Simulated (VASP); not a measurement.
Input of a VASP 6.6.1 run:

INCAR

```
SYSTEM = C
PREC = Accurate
ENCUT = 600
EDIFF = 1E-6
ISMEAR = 0
SIGMA = 0.1
LREAL = .False.
LASPH = .True.
NELM = 100
ALGO = Normal
ISIF = 3
LWAVE = .False.
LCHARG = .False.
GGA = PS
IBRION = 2
NSW = 100
EDIFFG = -0.005
```

Contents of KPOINTS:

```
Automatic mesh
0
Gamma
  21 21 6
  0 0 0
```

POSCAR

```
C
1.0
    2.4561701622      0.0000000000      0.0000000000
   -1.2280850811      2.1271057565      0.0000000000
    0.0000000000      0.0000000000      8.5238033600
C
2
Direct
    0.3333333300      0.6666666700      0.0000000000
    0.6666666700      0.3333333300      0.0000000000
```

Potentials or basis: VASP PAW PBE potentials, release 64 (C).

Launch:

```sh
$ cat potpaw_PBE.64/C/POTCAR > POTCAR
$ mpirun -np 1 vasp_std > vasp.out
```

**Question.** Estimate the band gap on the k mesh.

**Answer.** None (metal or under the smearing width).

**Question.** Predict the space group after relaxing (to 0.05 Å).

**Answer.** P6/mmm (No. 191).

**Question.** Predict the relaxed cell.

**Answer.** a = 2.459 Å, b = 2.459 Å, c = 3.953 Å, α = 90.00°, β = 90.00°, γ = 120.00°.

The path:
| step | energy change (eV) | largest force (eV/Å) | pressure (GPa) | volume (Å³) |
| --- | --- | --- | --- | --- |
| 1 | 0.0000 | 0.0000 | 0.46 | 44.53 |
| 2 | 0.0014 | 0.0000 | -1.18 | 44.94 |
| 3 | -0.0003 | 0.0000 | -0.04 | 44.66 |
| 4 | -0.0003 | 0.0000 | -0.05 | 44.63 |
| 5 | -0.0004 | 0.0000 | -0.03 | 44.55 |
| 6 | -0.0005 | 0.0000 | -0.01 | 44.40 |
| 7 | -0.0008 | 0.0000 | 0.03 | 44.09 |
| 8 | -0.0013 | 0.0000 | 0.13 | 43.47 |
| 9 | -0.0022 | 0.0000 | 0.32 | 42.22 |
| 10 | -0.0040 | 0.0000 | 0.77 | 39.75 |
| 11 | -0.0056 | 0.0000 | 1.89 | 34.83 |
| 12 | -0.0056 | 0.0000 | 1.89 | 34.83 |
| 13 | -0.0056 | 0.0000 | 1.87 | 34.83 |
| 14 | -0.0056 | 0.0000 | 1.89 | 34.82 |
| 15 | -0.0056 | 0.0000 | 1.89 | 34.80 |
| 16 | -0.0057 | 0.0000 | 1.89 | 34.77 |
| 17 | -0.0057 | 0.0000 | 1.88 | 34.70 |
| 18 | -0.0058 | 0.0000 | 1.91 | 34.57 |
| 19 | -0.0059 | 0.0000 | 1.93 | 34.31 |
| 20 | -0.0062 | 0.0000 | 1.96 | 33.79 |
| 21 | -0.0068 | 0.0000 | 2.03 | 32.75 |
| 22 | -0.0078 | 0.0000 | 2.20 | 30.67 |
| 23 | -0.0098 | 0.0000 | 2.61 | 26.51 |
| 24 | -0.0019 | 0.0000 | 4.41 | 18.19 |
| 25 | -0.0100 | 0.0000 | 2.63 | 26.22 |
| 26 | -0.0125 | 0.0000 | 3.16 | 22.21 |
| 27 | -0.0129 | 0.0000 | 3.56 | 20.20 |
| 28 | -0.0130 | 0.0000 | 3.29 | 21.39 |
| 29 | -0.0131 | 0.0000 | 3.42 | 20.79 |
| 30 | -0.0151 | 0.0000 | 2.13 | 20.76 |
| 31 | -0.0162 | 0.0000 | 0.15 | 20.71 |
| 32 | -0.0162 | 0.0000 | 0.08 | 20.70 |
| 33 | -0.0162 | 0.0000 | 0.07 | 20.71 |

Caveat: the volume moved by over 15 % at a fixed basis, so the end points are rough; the PAW data sets were made with another functional, which shifts forces and pressure a little.

The PBEsol cell relaxation behind this (2 atoms in its input) took 8 min of wall time on one MPI rank of Intel Xeon 6975P-C (Granite Rapids). The host was shared with other jobs.
